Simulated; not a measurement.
Runs of the program on Ta2Se. It takes space group P4/nmm (No. 129, tetragonal). Conventional cell: a = 3.375 Å, b = 3.375 Å, c = 9.832 Å, α = 90.00°, β = 90.00°, γ = 90.00°. Around Ta (site symmetry 4mm) lie 9 Ta at 2.83 to 3.17 Å and 1 Se at 2.84 Å. Ta (site symmetry 4mm) is surrounded by 4 Se at 2.67 Å and 4 Ta at 2.90 Å. Se (site symmetry 4mm) is surrounded by 5 Ta at 2.67 to 2.84 Å.

| task | level | potentials or basis | k mesh | cutoff (eV) | smearing | basis error allowed | mesh quality | gap on the mesh (eV) | pressure (GPa) | largest force (eV/Å) |
| --- | --- | --- | --- | --- | --- | --- | --- | --- | --- | --- |
| band structure | LDA | all-electron LAPW, scalar-relativistic | 8 × 8 × 3 | 251 | fermi-dirac 0.05 eV | 0.002 eV/atom | not flagged | - | (a) | 0.31 |
| density of states | PBEsol | all-electron PAW datasets made for the crystal | 8 × 8 × 3 | 420 | fermi-dirac 0.05 eV | - | not flagged | none | -2.9 | 0.17 |
| single point | PBEsol | all-electron LAPW, scalar-relativistic | 5 × 5 × 2 | 251 | fermi-dirac 0.03 eV | 0.002 eV/atom | coarse | none | -2.9 | 0.22 |
| phonons | PBEsol | all-electron LAPW, scalar-relativistic | 8 × 8 × 3 | 273 | fermi-dirac 0.05 eV | 0.002 eV/atom | not flagged | none | - | 0.17 |
| single point | PBEsol | all-electron LAPW, scalar-relativistic | 8 × 8 × 3 | 274 | fermi-dirac 0.05 eV | 0.001 eV/atom | not flagged | none | -2.9 | 0.17 |
| band structure | PBEsol | all-electron LAPW, scalar-relativistic | 8 × 8 × 3 | 251 | fermi-dirac 0.05 eV | 0.002 eV/atom | not flagged | - | -2.9 | 0.17 |

Alike in all rows: no spin polarisation; cell as given.

Fill in the values left out.

(a) -6.7.

Caveats: some runs use coarse meshes; the program warned that the printed levels may be off, so bands, gaps and densities of states are rough (some runs); the k mesh is thin for a metal, which can move the energy by tens of meV per atom (some runs); a metal's response needs a denser mesh (some runs).

A k mesh can miss the band edges, and the runs leave out spin-orbit coupling on Se, Ta.

A gap of «none» marks a metal or a gap under the smearing width.

Not every run made on this cell is shown here.

Time and hardware: 6 timed runs behind this needed 17 s to 15 min of wall time each (median 92 s), on 4 threads of Arm Neoverse N1 or Arm Neoverse V1. Of these: PBEsol single point (2 runs, 6 atoms), 17 to 80 s each; LDA band structure (6 atoms), 1.8 min; PBEsol band structure (6 atoms), 1.8 min; PBEsol phonon run, 15 min. Launch command: `dft run input.yaml --threads 4 --pin off --max-ram 12288MiB --backend cpu --events-out ev --progress --plain --runs-dir out`. This isn't a like-for-like benchmark. The hosts were shared, so the times are rough. The program was a development build.
